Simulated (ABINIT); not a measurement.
Here is an ABINIT 10.8.3 (patched build) calculation.

Contents of run.abi:

```
# Pseudopotentials
pp_dirpath "./"
pseudos "Hg.upf, S.upf"

# Structure
acell 3*1.0 Angstrom
rprim
     0.0000000000     2.9258500000     2.9258500000
     2.9258500000     0.0000000000     2.9258500000
     2.9258500000     2.9258500000     0.0000000000
ntypat 2
znucl 80 16
natom 2
typat 1 2
chkprim 0
chksymtnons 0
tolsym 1.0e-6
xred
            0.0            0.0            0.0
            3/4            3/4            3/4

# Plane-wave basis
ecut 707.496042 eV
ecutsm 0.5

# k points
kptopt 1
ngkpt 6 6 6
nshiftk 1
shiftk 0.0 0.0 0.0

# Exchange and correlation
ixc 7

# Bands and occupations
nband 17
occopt 3
tsmear 0.05 eV

# SCF cycle
nstep 80
tolvrs 1.0e-12

# Output
iomode 3
prteig 0
prtebands 0
prtwf 0
prtden 0

# Relaxation
ionmov 22
optcell 2
ntime 50
tolmxf 2.0e-5
dilatmx 1.08
```

Potentials or basis: PseudoDojo NC SR LDA v0.4.1 standard.

Run with:

```sh
$ abinit run.abi > log 2>&1
```

What does it give for the band gap on the k mesh?

None (metal or under the smearing width).

 Spin-orbit coupling is left out, which matters for the levels of Hg.

The LDA cell relaxation behind this (2 atoms in its input) needed 2 min of wall time on one thread of Arm Neoverse V1. The host was shared with other jobs.
